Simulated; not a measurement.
Runs of the program on Ta2O5. It takes space group Pmmm (No. 47, orthorhombic). Conventional cell: a = 3.677 Å, b = 3.897 Å, c = 6.217 Å, α = 90.00°, β = 90.00°, γ = 90.00°. Ta (site symmetry mmm) has 6 O at 1.84 to 1.98 Å as nearest neighbours. Ta (site symmetry mmm) is surrounded by 6 O at 1.95 to 2.16 Å. O (site symmetry mmm) has 2 Ta at 1.95 Å as nearest neighbours. Around O (site symmetry mmm) lie 2 Ta at 1.84 Å. O (site symmetry mmm) is surrounded by 2 Ta at 1.95 Å. O (site symmetry mm2) has 3 Ta at 1.98 to 2.16 Å and 1 O at 2.25 Å as nearest neighbours.

```csv
task,level,spin,cell,k mesh,cutoff (eV),points for each segment of the path,gap on the mesh (eV),pressure (GPa),largest force (eV/Å)
single point,PBE,off,as given,10 × 9 × 6,420,-,(a),8.6,(b)
band structure,r2SCAN,off,as given,7 × 7 × 5,500,10,0.61,(d),0.78
relaxation of cell and atoms,RPBE,off,relaxed,7 × 7 × 5,420,-,0.49,0.0,-
band structure,revPBE,off,as given,7 × 7 × 5,420,10,0.38,11.5,0.86
band structure,PBEsol,"SOC, no magnetisation",as given,7 × 7 × 5,420,10,0.24,(c),0.82
```

Alike in all rows: potentials or basis built-in PAW; smearing fermi-dirac 0.05 eV.

Task: Estimate the missing entries.

Result: (a) 0.26; (b) 0.85; (c) 2.3; (d) 2.9.

Caveats: spin-orbit coupling is left out, which moves the levels of the heavy elements (some runs); the PAW data sets come from PBE, with cores solved anew for the run's functional, which leaves a small shift of forces and pressure (some runs); the k mesh misses the band edges, so the gap on the mesh is wider than the one along the path (some runs); odd divisions of the mesh miss points on the zone boundary, where band edges often lie, so the gap on the mesh can be too wide (some runs); the plane-wave basis is chosen anew once the cell has moved, so the energies of steps on either side of that aren't comparable (some runs).

A k mesh can miss the band edges, and rows without SOC leave out spin-orbit coupling on Ta.

Wall times with 7 atoms in the input: PBE single point, 5.3 s; revPBE band structure, 7.7 s; r2SCAN band structure, 12 s; RPBE cell relaxation, 27 s; PBEsol band structure with spin-orbit coupling, 97 s. They ran on 4 threads of Arm Neoverse V1 or Arm Neoverse V2. Launch command: `dft run input.yaml --threads 4 --pin off --max-ram 11264MiB --backend cpu --events-out ev --progress --plain --runs-dir out`. The times give a sense of scale, and aren't a controlled comparison. The hosts were shared, so the times are rough. The program was a development build.
